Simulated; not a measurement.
## Tl: an alloy series on one sublattice

Tl, R-3m, a = 5.554 Å, c = 3.323 Å. This isn't the element's structure at ambient conditions. The program: PBE+D3(BJ), PAW, 420 eV, Γ-centred 9×9×6 mesh on 6 atoms, Gaussian smearing 0.10 eV; no spin polarisation. Pb replaces Tl on a share x of its sites in ordered cells of 6 atoms, relaxed within their symmetry; both ends keep this structure, and each row is the lowest of the orders tried at that x (1 to 2). The mixing energy is per mixed site over the two ends. Neither end has its usual structure, and against the stable forms the mixing energies would lie higher.

| x | mixing energy (meV/site) | V (Å³/atom) |
| --- | --- | --- |
| 0.000 | 0.0 | 29.594 |
| 0.167 | ? | ? |
| 0.333 | 3.8 | 29.654 |
| 0.500 | -2.4 | 30.143 |
| 0.833 | -11.3 | 30.364 |
| 1.000 | 0.0 | 30.309 |

Problem. Fit the regular-solution form ΔH = Ω x(1 − x), and V = the straight line between the end volumes + b x(1 − x), to the other rows and predict the missing row.

Solution. With w = x(1 − x): x = 0.333, w = 0.2221, ΔH/w = 17, excess volume -0.178; x = 0.500, w = 0.2500, ΔH/w = -10, excess volume 0.191; x = 0.833, w = 0.1391, ΔH/w = -81, excess volume 0.174. Least squares through zero (Σ w·y / Σ w²) gives Ω = -10.12 meV and b = 0.2483 Å³. ΔH/w isn't constant, so Ω is only an average. The excess volume changes sign along the series, so b means little. The orders tried at one x differ by up to 16 meV/site, and taking the lowest tends to put Ω under a random alloy's. At x = 0.167, w = 0.1391: ΔH = -1.4 meV/site and V = 29.748 Å³/atom (computed 29.669). The run gave -5.5 meV/site, so the fit is 4.1 meV/site too high, within the rms miss on the fitted rows (6.7 meV/site): the form describes this series only roughly.

The computed energies at x = 0.167 and 0.833 differ by 5.8 meV/site, though both cells hold the same order with the two species exchanged: a skew, which a form symmetric in x can't hold. Mixing energies of a few meV in a metal also hang on the k mesh. An atom lies near a switch of its D3 coefficient C6 between reference coordination numbers, so the dispersion energy changes steeply there and can make or shift the minimum. Spin–orbit coupling is left out, which can shift energies with elements as heavy as these.

Timing: 7 of the runs behind this (PBE+D3(BJ) cell relaxation; inputs of 6 atoms) took 30 to 78 s of wall time each (median 41 s), on one thread (processor not recorded). The program was a development build.
